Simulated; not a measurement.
**YbH2: a single-point run**

The task is a single point on YbH2 that gives the gradients at the nuclei.

Program: an electronic-structure code. Level of theory: DFT, PBE, plane-wave PAW, default files, scalar-relativistic. These are calculated values, not measurements.

1 further run of the same task is left out (set aside as unsound or not needed).

## (1) The system as given

It takes space group Pnma (No. 62, orthorhombic). Conventional cell: a = 5.871 Å, b = 3.561 Å, c = 6.763 Å, α = 90.00°, β = 90.00°, γ = 90.00°. Around Yb (site symmetry m) lie 4 H at 1.86 to 2.30 Å. H (site symmetry m) has 2 Yb at 1.86 Å as nearest neighbours. Around H (site symmetry m) lie 2 Yb at 2.28 to 2.30 Å.

As a file:

```
CELL_PARAMETERS angstrom
5.87100 0.00000 0.00000
0.00000 3.56100 0.00000
0.00000 0.00000 6.76300
ATOMIC_POSITIONS crystal
Yb 0.76000 0.75000 0.01000
Yb 0.24000 0.25000 0.99000
Yb 0.74000 0.25000 0.51000
Yb 0.26000 0.75000 0.49000
H 0.76000 0.75000 0.43000
H 0.24000 0.25000 0.57000
H 0.74000 0.25000 0.93000
H 0.26000 0.75000 0.07000
H 0.99600 0.75000 0.74200
H 0.00400 0.25000 0.25800
H 0.50400 0.25000 0.24200
H 0.49600 0.75000 0.75800
```

## (2) The calculation

Contents of input.yaml:

```yaml
crystal:
  lattice:
    - [5.871, 0.0, 0.0]
    - [0.0, 3.561, 0.0]
    - [0.0, 0.0, 6.763]
  atoms:
    - { symbol: Yb, position: [0.76, 0.75, 0.01] }
    - { symbol: Yb, position: [0.24, 0.25, 0.99] }
    - { symbol: Yb, position: [0.74, 0.25, 0.51] }
    - { symbol: Yb, position: [0.26, 0.75, 0.49] }
    - { symbol: H, position: [0.76, 0.75, 0.43] }
    - { symbol: H, position: [0.24, 0.25, 0.57] }
    - { symbol: H, position: [0.74, 0.25, 0.93] }
    - { symbol: H, position: [0.26, 0.75, 0.07] }
    - { symbol: H, position: [0.996, 0.75, 0.742] }
    - { symbol: H, position: [0.004, 0.25, 0.258] }
    - { symbol: H, position: [0.504, 0.25, 0.242] }
    - { symbol: H, position: [0.496, 0.75, 0.758] }
kpoints:
  mp_grid: { grid: [1, 1, 1] }
scf:
  occupations: { method: fermi_dirac, width: 0.05 }
  max_iter: 80
hamiltonian:
  xc: pbe
  pseudopotentials: { kind: paw }
output:
  forces: true
  stress: true
  populations: true
  efg:
    quadrupole_moments_barn: { Yb: 2.8, H: 0.00285783 }
    contact_densities: true
```

Command:

```
$ dft run input.yaml --threads 1 --pin off --max-ram 3072MiB --backend cpu --events-out ev --progress --plain --runs-dir out
```

What happens when this is run?

The run converged and reported no error, with warnings (gradients without spin orbit). That alone doesn't make the input a sound one.

In the input, kpoints.mp_grid.grid is [1, 1, 1]. The zone is sampled at a single point, which suits only large cells or molecules.

The test: set kpoints.mp_grid.grid to [5, 8, 4].

Of two timed runs behind this (inputs of 12 atoms), the shorter took 2.6 s of wall time and the longer 21 s, on one thread of Intel Xeon Platinum 8488C (Sapphire Rapids). The hosts were shared, so the times are rough. The program was a development build.
